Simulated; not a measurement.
**TiRh under changes of volume**

One of the cells (14.955 Å³/atom); the others are scaled copies at fixed shape and fractional positions:

```xyz
2
Lattice="2.9880 0.0000 0.0000 0.0000 2.9880 0.0000 0.0000 0.0000 3.3500" Properties=species:S:1:pos:R:3 pbc="T T T"
Rh    0.0000    0.0000    0.0000
Ti    1.4940    1.4940    1.6750
```

| Quantity | Value |
| --- | --- |
| Program | unnamed code |
| Functional | PBEsol |
| Potentials or basis | all-electron LAPW, scalar-relativistic |
| Cutoff | 263 eV (chosen from the basis error) |
| Basis error allowed | 0.001 eV/atom |
| k mesh | 9 × 9 × 8 |
| Occupations | fermi-dirac, width 0.05 eV |
| Spin | no spin polarisation |

| volume (Å³/atom) | energy over the lowest point (meV/atom) | pressure (GPa) |
| --- | --- | --- |
| 14.057 | 6.68 | 6.0 |
| 14.356 | 0.00 | 1.3 |
| 14.656 | 1.69 | -2.9 |
| 14.955 | 10.87 | -6.7 |
| 15.254 | 26.74 | -10.1 |
| 15.553 | 48.60 | -13.1 |
| 15.852 | ? | ? |

Task: What does the run at 15.852 Å³/atom give?

Result: Energy over the lowest point 75.80 meV/atom; pressure -15.8 GPa.

Worked out: A Birch-Murnaghan fit of order 3 (a polynomial in V^(-2/3)) to the other rows has its minimum at 14.44 Å³/atom with B0 = V·E''(V) = 209 GPa and B' = 4.4 at fixed shape and positions, which overstates the stiffness. It gives 75.83 meV/atom at 15.852 Å³/atom, against the run's 75.80, and -dE/dV = -15.9 GPa, against -15.8.

Energies are extrapolated to zero smearing.

Run times: 7 timed runs behind this (PBEsol single point; inputs of 2 atoms) needed 17 to 22 s of wall time each (median 18 s), on one thread of Intel Xeon at 2.7 GHz. Launch command: `dft run input.yaml --threads 1 --pin off --max-ram 3072MiB --backend cpu --events-out ev --progress --plain --runs-dir out`. The hosts were shared with other jobs. The program was a development build.
